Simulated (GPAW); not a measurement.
Input of a GPAW 26.7.0 run:

run.py

```python
from ase import Atoms
from ase.dft.bandgap import bandgap
from ase.io import write
from ase.units import Bohr, GPa
from gpaw import GPAW, PW
from gpaw.elf import elf_from_dft_calculation

atoms = Atoms(['I', 'As', 'Ca', 'Ca'],
              cell=[[2.1985, 1.2693045668, 7.43],
                    [-2.1985, 1.2693045668, 7.43],
                    [0.0, -2.5386091336, 7.43]],
              scaled_positions=[[0.0, 0.0, 0.0],
                                [0.5, 0.5, 0.5],
                                [0.7687, 0.7687, 0.7687],
                                [0.2313, 0.2313, 0.2313]],
              pbc=True)

calc = GPAW(mode=PW(600),
            xc='PBE',
            kpts={'size': (7, 7, 7), 'gamma': True},
            occupations={'name': 'fermi-dirac', 'width': 0.05},
            nbands=28,
            convergence={'density': 1e-05, 'energy': 1e-05},
            maxiter=150,
            txt='gpaw.txt')
atoms.calc = calc
energy = atoms.get_potential_energy()
forces = atoms.get_forces()
stress = atoms.get_stress()
calc.write('gs.gpw')
write('result.traj', atoms)
print(f'Energy: {energy:.6f} eV')
print('Forces (eV/A):')
print(forces.round(4))
print('Stress (GPa):', (stress / GPa).round(3))
print('Fermi level:', round(calc.get_fermi_level(), 4), 'eV')
print(f'Gap: {bandgap(calc)[0]:.4f} eV, direct: {bandgap(calc, direct=True)[0]:.4f} eV')

# fields on the real-space grid
write('density.cube', atoms, data=calc.get_pseudo_density() * Bohr**3)
write('potential.cube', atoms, data=calc.get_electrostatic_potential())
write('elf.cube', atoms, data=elf_from_dft_calculation(calc).data)
```

Potentials or basis: GPAW PAW data sets (gpaw-data 1.2.1), pw.

Run with:

```console
$ OMP_NUM_THREADS=1 python run.py
```

Q: Predict the band gap on the k mesh.

A: 1.59 eV, indirect (least direct gap 1.89 eV).

Q: Predict the pressure.

A: 0.5 GPa.

Stress tensor (GPa, compression positive):
```
0.37 0.00 0.00
0.00 0.37 0.00
0.00 0.00 0.65
```

Caveat: spin-orbit coupling is left out, which moves the levels of the heavy elements; an odd mesh through Γ misses points on the zone boundary, where band edges often lie; the program warned that so skewed a cell can give wrong results. As with any semilocal functional, this PBE gap is likely too small.

The PBE single point behind this (4 atoms in its input) took 4.2 min of wall time on one thread of Intel Xeon Platinum 8259CL (Skylake/Cascade Lake). The host was shared with other jobs.
